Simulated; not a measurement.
Crystal: NbSiAs.

```
Nb As Si
1.0
     3.49080    0.00000    0.00000
     0.00000    3.49080    0.00000
     0.00000    0.00000    7.89920
Nb As Si
2 2 2
Direct
  0.00000 0.50000 0.74420
  0.50000 0.00000 0.25580
  0.00000 0.50000 0.38830
  0.50000 0.00000 0.61170
  0.50000 0.50000 0.00000
  0.00000 0.00000 0.00000
```

Base run:

- Program: an electronic-structure code
- Functional: r2SCAN
- Potentials or basis: built-in PAW
- Cutoff: 500 eV (not typed: the program's choice for these potentials)
- k mesh: 8 × 8 × 4
- Occupations: fermi-dirac, width 0.05 eV
- Spin: no spin polarisation

Its results: band gap on the k mesh none (metal or under the smearing width); pressure 1.5 GPa; largest force 0.222 eV/Å.

Problem. The run is repeated on the same cell with these changes: functional from r2SCAN to PBEsol; cutoff from 500 eV (not typed: the program's choice for these potentials) to 420 eV (not typed: the program's choice for these potentials). What comes out?

Solution. Band gap on the k mesh none (metal or under the smearing width); pressure -2.0 GPa; largest force 0.268 eV/Å.

Caveats: the PAW data sets come from PBE, with cores solved anew for the run's functional, which leaves a small shift of forces and pressure.

Time and hardware: of two timed runs behind this (inputs of 6 atoms), the shorter needed 18 s of wall time and the longer 36 s, on 2 threads of Arm Neoverse V1. Launch command: `dft run input.yaml --threads 2 --pin off --max-ram 5632MiB --backend cpu --events-out ev --progress --plain --runs-dir out`. The hosts were shared, and the program was a development build.
